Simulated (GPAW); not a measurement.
Ti3Si in GPAW: the effect of target pressure

Ti3Si:

```
Ti Si
1.0
     0.00000    3.14436    3.14436
     3.14436    0.00000    3.14436
     3.14436    3.14436    0.00000
Ti Si
3 1
Cartesian
  0.0000 0.0000 0.0000
  1.5722 1.5722 1.5722
  4.7165 4.7165 4.7165
  3.1444 3.1444 3.1444
```

The cell comes from a database or a generator and needn't be the stable form of this composition.

Alike in all runs:

| Item | Value |
| --- | --- |
| Program | GPAW 26.7.0 |
| Task | relaxation of cell and atoms |
| Functional | PBEsol |
| Potentials or basis | PAW data sets generated in the run's folder for this functional |
| Cutoff | 600 eV |
| Basis | pw |
| k mesh | 7 × 7 × 7 |
| Occupations | fermi-dirac, width 0.05 eV |
| Spin | no spin polarisation |

Each run relaxes the cell or the atoms first.

```csv
target pressure,target pressure,relaxed volume (Å³/atom)
0 GPa,-,14.94
2 GPa,2 GPa,14.76
5 GPa,5 GPa,14.49
10 GPa,10 GPa,14.08
20 GPa,20 GPa,?
30 GPa,30 GPa,12.81
```

What does the run with target pressure 20 GPa give?

Relaxed volume 13.38 Å³/atom.

Worked out: In Murnaghan's law V^(-B') rises as a straight line in P. The other rows fit best with B' = 2.9, V0 = 14.94 Å³/atom and B0 = 154 GPa, which gives 13.39 Å³/atom at 20 GPa, against the run's 13.38.

Caveats: the real-space grid changes only in steps as the cell moves; the volume moved by over 15 % at a fixed basis, so the end points are rough (some runs).

Run times: 6 timed runs behind this (PBEsol cell relaxation; inputs of 4 atoms) took 3.1 to 4.3 min of wall time each (median 3.7 min), on one thread of Arm Neoverse N1. The hosts were shared with other jobs, which can slow a run.
